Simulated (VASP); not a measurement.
A run of VASP 6.6.1:

File INCAR:

```
SYSTEM = MgSb
PREC = Accurate
ENCUT = 520
EDIFF = 1E-6
ISMEAR = 0
SIGMA = 0.1
LREAL = .False.
LASPH = .True.
NELM = 60
ALGO = Fast
ISIF = 2
LWAVE = .False.
LCHARG = .False.
GGA = PE
NBANDS = 10
```

File KPOINTS:

```
Automatic mesh
0
Gamma
  6 6 6
  0 0 0
```

Contents of POSCAR:

```
MgSb
1.0
    1.9195378299      1.1082456828      4.0183133741
   -1.9195378299      1.1082456828      4.0183133741
    0.0000000000     -2.2164913656      4.0183133741
Mg Sb
1 1
Direct
    0.0000000000      0.0000000000      0.0000000000
    0.5000000000      0.5000000000      0.5000000000
```

Potentials or basis: VASP PAW PBE potentials, release 64 (Mg, Sb).

The run is started by

```console
$ cat potpaw_PBE.64/Mg/POTCAR potpaw_PBE.64/Sb/POTCAR > POTCAR
$ mpirun -np 1 vasp_std > vasp.out
```

Hardware: 1 thread of AMD EPYC 9R14 (Zen 4), on a shared host.

**Question.** Estimate the wall time of this run.

**Answer.** Wall time 14 s on 1 thread of AMD EPYC 9R14 (Zen 4), with other jobs on the host, peak memory 0.18 GiB. Counts: scf iterations 12, k points 32.
